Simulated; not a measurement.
GeSe:

```
CELL_PARAMETERS angstrom
10.79000 0.00000 0.00000
0.00000 3.82000 0.00000
0.00000 0.00000 4.38000
ATOMIC_POSITIONS crystal
Se 0.14800 0.25000 0.50300
Se 0.64800 0.25000 0.99700
Se 0.35200 0.75000 0.00300
Se 0.85200 0.75000 0.49700
Ge 0.87900 0.25000 0.10600
Ge 0.37900 0.25000 0.39400
Ge 0.62100 0.75000 0.60600
Ge 0.12100 0.75000 0.89400
```

```yaml
Program: an electronic-structure code
Task: relaxation of cell and atoms
Functional: RPBE
Dispersion: D4
Potentials_or_basis: built-in PAW
Cutoff: "420 eV (not typed: the program's choice for these potentials)"
k_mesh: 3 × 7 × 6
Occupations: fermi-dirac, width 0.05 eV
Spin: no spin polarisation
```

At the start: volume 22.57 Å³/atom.

Question: How do energy, volume and symmetry change on relaxing?

Answer: It ends after 10 steps and the volume is 21.86 Å³/atom (-3.1 %); space group Pnma (No. 62, to 0.05 Å).

Step by step:
```tsv
step	energy change (eV)	largest force (eV/Å)	volume (Å³)
1	0.0000	0.2734	180.53
2	-0.0611	0.1127	175.19
3	-0.0638	0.1022	174.28
4	-0.0716	0.0363	175.27
5	-0.0722	0.0218	174.71
6	-0.0727	0.0172	174.88
7	-0.0729	0.0143	174.93
8	-0.0732	0.0115	175.00
9	-0.0733	0.0073	174.88
10	-0.0726	0.0073	174.88
```

Final structure:
```yaml
crystal:
  lattice:
    - [10.70454, 0.00000, 0.00000]
    - [0.00000, 3.85500, 0.00000]
    - [0.00000, 0.00000, 4.23790]
  atoms:
    - { symbol: Se, position: [0.14304, 0.25000, 0.49796] }
    - { symbol: Se, position: [0.64304, 0.25000, 0.00204] }
    - { symbol: Se, position: [0.35696, 0.75000, 0.99796] }
    - { symbol: Se, position: [0.85696, 0.75000, 0.50204] }
    - { symbol: Ge, position: [0.87969, 0.25000, 0.09647] }
    - { symbol: Ge, position: [0.37969, 0.25000, 0.40353] }
    - { symbol: Ge, position: [0.62031, 0.75000, 0.59647] }
    - { symbol: Ge, position: [0.12031, 0.75000, 0.90353] }
```

Caveat: the plane-wave basis is chosen anew once the cell has moved, so the energies of steps on either side of that aren't comparable; the PAW data sets come from PBE, with cores solved anew for the run's functional, which leaves a small shift of forces and pressure.

Run time: the RPBE+D4 cell relaxation behind this (8 atoms in its input) took 84 s (wall time) on 4 threads of Intel Xeon at 2.7 GHz, with a peak memory of 0.84 GiB. The command was `dft run input.yaml --threads 4 --pin off --max-ram 11264MiB --backend cpu --events-out ev --progress --plain --runs-dir out`. The host was shared with other jobs. The program was a development build.
